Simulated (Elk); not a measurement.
ZnO (zincite): band structure with TB-mBJ

**What was measured.**

From “Electronic structure of alkaline earth and post-transition metal oxides”, 2009, arxiv:0908.1581, for a bulk crystal of ZnO: band gap 3.37 eV.

The system is ZnO (zincite).

```
Zn O
1.0
     3.24931    0.00000    0.00000
    -1.62465    2.81398    0.00000
     0.00000    0.00000    5.20571
Zn O
2 2
Direct
  0.66667 0.33333 0.00000
  0.33333 0.66667 0.50000
  0.33333 0.66667 0.87901
  0.66667 0.33333 0.37901
```

```json
{"Program": "Elk 11.2.3 (patched build)", "Task": "band structure", "Functional": "TB-mBJ", "Potentials or basis": "APW+lo", "rgkmax": "8", "k mesh": "9 × 9 × 5", "Occupations": "fermi-dirac, width 0.05 eV", "Spin": "no spin polarisation", "Band path": "G-M-K-G-A-L-H-A", "tasks": "[0, 21]", "Muffin-tin radii": "O 1.49, Zn 1.98 bohr", "gmaxvr": "14", "lmaxapw": "10", "lmaxo": "10", "nrmtscf": "1.5", "nempty": "8", "epsengy": "1e-05", "maxscl": "120", "mixtype": "1", "beta0": "0.15", "metagga": "yes"}
```

The band gap on the k mesh is 2.60 eV, direct and the band gap along the path is 2.60 eV, direct.

Levels at the corners of the path, in eV from the valence-band top:
| point | band 20 | band 21 | band 22 | band 23 | band 24 | band 25 | band 26 | band 27 | band 28 | band 29 |
| --- | --- | --- | --- | --- | --- | --- | --- | --- | --- | --- |
| Γ | -0.72 | -0.72 | -0.07 | 0.00 | 0.00 | 2.60 | 7.33 | 9.95 | 14.98 | 14.98 |
| M | -3.00 | -2.41 | -2.03 | -1.06 | -0.74 | 7.66 | 8.54 | 9.41 | 10.70 | 12.57 |
| K | -2.99 | -2.99 | -1.63 | -1.63 | -1.44 | 9.49 | 9.65 | 9.65 | 9.71 | 12.77 |
| Γ | -0.72 | -0.72 | -0.07 | 0.00 | 0.00 | 2.60 | 7.33 | 9.95 | 14.98 | 14.98 |
| A | -1.79 | -0.35 | -0.35 | -0.35 | -0.35 | 5.06 | 5.06 | 12.24 | 12.24 | 15.20 |
| L | -3.14 | -1.34 | -1.34 | -1.20 | -1.20 | 7.59 | 7.59 | 10.38 | 10.38 | 13.25 |
| H | -3.10 | -2.25 | -2.25 | -1.12 | -1.12 | 9.66 | 9.66 | 10.00 | 10.00 | 10.88 |
| A | -1.79 | -0.35 | -0.35 | -0.35 | -0.35 | 5.06 | 5.06 | 12.24 | 12.24 | 15.20 |

Wall time 4.2 min on 8 threads of Arm Neoverse V2, on a shared host, peak memory 1.1 GiB.

A measured gap of ZnO is 3.37 eV (quoted in “Electronic structure of alkaline earth and post-transition metal oxides”, 2009, arxiv:0908.1581); the calculated 2.60 eV misses it by -0.77 eV. The value is that of TB-mBJ, without temperature or zero-point motion.

Caveat: this is a model potential without an energy functional, so only levels have meaning; some core charge leaks from the spheres.
